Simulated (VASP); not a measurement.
**Al2O3 in VASP: the effect of functional**

Crystal: Al2O3.

```
Al O
1.0
     2.39880    1.38495    4.46271
    -2.39880    1.38495    4.46271
     0.00000   -2.76990    4.46271
Al O
4 6
Cartesian
  0.0000 0.0000 9.2806
  0.0000 0.0000 4.1075
  0.0000 0.0000 6.6941
  0.0000 0.0000 0.0000
  -0.6910 -1.2973 5.4640
  -1.4690 -0.0502 7.9241
  0.7780 -1.2471 7.9241
  -0.7780 1.2471 5.4640
  1.4690 0.0502 5.4640
  0.6910 1.2973 7.9241
```

Measurements of this composition are mostly on another form, of space group No. 167.

Alike in all runs:

```yaml
Program: VASP 6.6.1
Task: band structure
Cutoff: 520 eV
k_mesh: 5 × 5 × 5
Occupations: fermi-dirac, width 0.05 eV
Spin: no spin polarisation
```

```csv
functional,potentials or basis,gap on the mesh (eV)
LDA,"VASP PAW LDA potentials, release 64 (Al, O)",5.99
PBEsol,"VASP PAW PBE potentials, release 64 (Al, O)",5.97
RPBE,"VASP PAW PBE potentials, release 64 (Al, O)",6.19
revPBE,"VASP PAW PBE potentials, release 64 (Al, O)",6.17
BLYP,"VASP PAW PBE potentials, release 64 (Al, O)",?
AM05,"VASP PAW PBE potentials, release 64 (Al, O)",6.08
PW91,"VASP PAW PBE potentials, release 64 (Al, O)",6.11
r2SCAN,"VASP PAW PBE potentials, release 64 (Al, O)",6.95
SCAN,"VASP PAW PBE potentials, release 64 (Al, O)",6.89
TPSS,"VASP PAW PBE potentials, release 64 (Al, O)",6.22
```

Problem. What does the run with functional BLYP give?

Solution. gap on the mesh 6.30 eV.

Runs at the PBE level aren't shown here.

Time and hardware: 10 timed runs behind this (inputs of 10 atoms) needed 2.9 to 14 min of wall time each (median 4.7 min), on one MPI rank of Intel Xeon Platinum 8375C (Ice Lake). Among them: PBEsol band structure, 2.9 min; RPBE band structure, 3.9 min; AM05 band structure, 4.5 min; PW91 band structure, 4.8 min; SCAN band structure, 11 min; r2SCAN band structure, 14 min. This isn't a like-for-like benchmark. The hosts were shared with other jobs, which can slow a run.
